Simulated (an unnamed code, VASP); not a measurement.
**One calculation of HgS, two programs**

```
Hg S
1.0
     0.00000    2.79076    2.79076
     2.79076    0.00000    2.79076
     2.79076    2.79076    0.00000
Hg S
1 1
Direct
  0.00000 0.00000 0.00000
  0.50000 0.50000 0.50000
```

Measurements of this composition are mostly on another form, of space group No. 152.

Alike in both runs: task single point; functional PBEsol; k mesh 6 × 6 × 6; occupations gaussian, width 0.1 eV; no spin polarisation.

|  | VASP | unnamed code |
| --- | --- | --- |
| version | VASP 6.6.1 | unnamed code |
| potentials or method | VASP PAW PBE potentials, release 64 (Hg, S) | scalar-relativistic, plane waves, PAW |
| plane-wave cutoff (eV) | 520 | 420 |
| valence electrons in the cell | 18 | 26 |

```tsv
	VASP	unnamed code	unnamed code less VASP
gap on the k mesh at the Fermi level (eV)	none	none	-
pressure (GPa)	-4.3	-4.6	-0.36
```

A gap of «none» marks a metal or a gap that the smearing closes. The two sets of potentials don't hold the same shells in valence.

Caveats: the PAW data sets were made with another functional, which shifts forces and pressure a little (VASP). The runs have no spin-orbit coupling, so splittings on Hg are missing.

Time and hardware:

|  | VASP | unnamed code |
| --- | --- | --- |
| wall time | not given | 0.57 s |
| run on | 1 core | 1 thread |
| processor | Intel Xeon Platinum 8488C (Sapphire Rapids) | Intel Xeon Platinum 8559C (Emerald Rapids) |
| launch command | `mpirun -np 1 vasp_std > vasp.out` | `dft run input.yaml --threads 1 --pin off --max-ram 4096MiB --backend cpu --events-out ev --progress --plain --runs-dir out` |

Each time is that of a single run on a shared host, so it is rough. A time includes anything else that the run computed. The unnamed code was a development build.
